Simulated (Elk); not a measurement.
**InP (F-43m): loss function against momentum transfer**

```
CELL_PARAMETERS angstrom
0.00000 2.93050 2.93050
2.93050 0.00000 2.93050
2.93050 2.93050 0.00000
ATOMIC_POSITIONS crystal
In 0.00000 0.00000 0.00000
P 0.75000 0.75000 0.75000
```

Unless marked otherwise, the numbers come from PBEsol, all-electron APW+lo in Elk 11.2.3 with local patches, scalar-relativistic. k mesh 8×8×8, line width of 0.190 eV, RKmax 7.5. Cell and positions are as listed in the database, not relaxed.

Random-phase approximation with local fields up to 2.2 bohr⁻¹ and an energy cutoff (emaxrf) of 31 eV, q along [100], window to 20 eV, curves smoothed by a further Gaussian of 0.3 eV.

Q: Where does the highest loss peak inside the window lie at each momentum transfer?

A: 

```csv
q (Å⁻¹),peak (eV),height
0.268,14.39,2.20
0.536,15.27,1.58
0.804,18.44,1.35
```

The highest peak can change from one feature to another as q grows.

Q: Tabulate −Im 1/ε(q, E).

A: 

```
E (eV)  q = 0.27  q = 0.54  q = 0.80
   0.6     0.002     0.001     0.001
   1.0     0.003     0.002     0.002
   1.4     0.007     0.003     0.002
   1.8     0.012     0.005     0.003
   2.2     0.018     0.008     0.005
   2.6     0.024     0.012     0.007
   3.0     0.034     0.016     0.010
   3.4     0.052     0.022     0.014
   3.8     0.061     0.031     0.020
   4.2     0.060     0.045     0.028
   4.6     0.065     0.059     0.037
   5.0     0.076     0.069     0.050
   5.4     0.097     0.084     0.064
   5.8     0.125     0.104     0.079
   6.2     0.143     0.123     0.103
   6.6     0.156     0.142     0.131
   7.0     0.180     0.164     0.164
   7.4     0.201     0.189     0.189
   7.8     0.213     0.206     0.192
   8.2     0.234     0.223     0.202
   8.6     0.264     0.251     0.233
   9.0     0.302     0.298     0.292
   9.4     0.377     0.399     0.342
   9.8     0.476     0.488     0.356
  10.2     0.549     0.512     0.372
  10.6     0.586     0.575     0.438
  11.0     0.660     0.675     0.560
  11.4     0.807     0.785     0.718
  11.8     0.956     0.907     0.767
  12.2     1.114     1.030     0.770
  12.6     1.364     1.102     0.798
  13.0     1.642     1.131     0.791
  13.4     1.810     1.162     0.802
  13.8     1.980     1.284     0.867
  14.2     2.166     1.443     0.928
  14.6     2.161     1.505     1.001
  15.0     2.003     1.551     1.049
  15.4     1.747     1.572     1.078
  15.8     1.450     1.501     1.093
  16.2     1.223     1.396     1.078
  16.6     1.180     1.335     1.070
  17.0     1.181     1.307     1.130
  17.4     1.210     1.304     1.227
  17.8     1.161     1.281     1.295
  18.2     1.013     1.189     1.334
  18.6     0.963     1.157     1.342
  19.0     0.962     1.141     1.306
  19.4     0.960     1.153     1.316
  19.8     0.927     1.169     1.333
```

Caveats: semilocal gaps are low, and what follows the gap (onsets, screening, light masses) shifts with it; filled d bands lie too high at this level, so their transitions start too early; an audit marked the listed cell as up to 0.3 per cent off later refinements; this read-out of Elk was held against a second program or published values on a few crystals only; spectra summed at the mesh points alone; local fields cut at few waves; the k mesh is coarse, so small wiggles aren't features, and a higher peak can lie above the window.

Cost: 3 timed runs behind this (inputs of 2 atoms) took 4.6 to 4.7 min of wall time each, on one thread of Arm Neoverse V1. Launch command: `OMP_NUM_THREADS=1 elk`. The hosts were shared with other jobs.
